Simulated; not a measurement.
All numbers below come from an electronic-structure code, DFT PBE, scalar-relativistic, plane waves, PAW. All cells share a 420 eV cutoff and Γ-centred k meshes spaced about 0.3 Å⁻¹ or finer (0.25 for metals, 2π included). No spin polarisation.

Temperature and zero-point effects are left out.

Two relaxed structures of Y₂Al₃Si₂:

A. Space group P4/mmm (No. 123), tetragonal, a = 3.981 Å, c = 8.648 Å. Y is surrounded by 4 Si at 2.93 Å, 8 Al at 3.22–3.34 Å, 1 Y at 3.58 Å and 4 Y at 3.98 Å; Al on a site of symmetry mmm is surrounded by 4 Si at 2.64 Å, 4 Al at 2.81 Å and 4 Y at 3.22 Å; around Al on a site of symmetry 4/mmm lie 2 Si at 2.59 Å and 8 Y at 3.34 Å; Si has 5 Al at 2.59–2.64 Å and 4 Y at 2.93 Å.

B. Space group Amm2 (No. 38), orthorhombic, a = 4.436 Å, b = 5.994 Å, c = 10.918 Å. Around Y on its first site lie 2 Si at 2.98 Å, 6 Al at 3.03–3.04 Å, 2 Si at 3.27 Å and 4 Y at 4.04 Å; around Y on its second site lie 6 Al at 3.02–3.19 Å, 4 Si at 3.05 Å and 4 Y at 4.04 Å; Al on a site of symmetry mm2 has 2 Si at 2.58 Å, 4 Al at 2.74 Å and 4 Y at 3.02–3.04 Å; Al on a site of symmetry m has 2 Si at 2.65 Å, 3 Al at 2.74–2.79 Å, 4 Y at 3.03–3.19 Å and 1 Al at 3.20 Å; around Si lie 1 Si at 2.47 Å, 3 Al at 2.58–2.65 Å, 3 Y at 2.98–3.05 Å and 1 Y at 3.27 Å.

Task: Which form is favoured at zero pressure, and by what margin per atom?

Result: A is lower, by 25 meV/atom. A has space group P4/mmm (No. 123), 19.6 Å³/atom and no gap on its mesh; B has space group Amm2 (No. 38), 20.7 Å³/atom and no gap. Counting Al or Y atoms around Si (for each partner element, those within 1.25 times its shortest distance or 1.15 times the sum of covalent radii, where it is the nearest in units of that sum or under 1.3; a plus sign parts groups by distance over the sum of covalent radii), A has Si 4+5 and B has Si 7. B holds Si–Si pairs (shortest 2.47 Å); in A the shortest Si–Si distance is 3.47 Å. The denser one is the lower, and pressure would at first widen the difference. Both come from trial cells of a structure search. A measured cell (COD), relaxed alike to C2/m, lies 137 meV/atom below the lower of the two.

The k mesh leaves some 4 meV/atom of noise in the energy of each metallic cell. With atoms moved at random, A and B came back.

Wall-clock times, where recorded: PBE cell relaxation (3 runs, 7 atoms), 49 s to 2.9 min each on one thread; PBE phonon run, 5.5 min on 3 threads. They ran on Intel Xeon at 2.7 GHz. Launch command of the longest: `dft run input.yaml --threads 3 --pin off --max-ram 7680MiB --backend cpu --events-out ev --progress --plain --runs-dir out`. Each time covers all that its run computed. The hosts were shared, and the program was a development build.
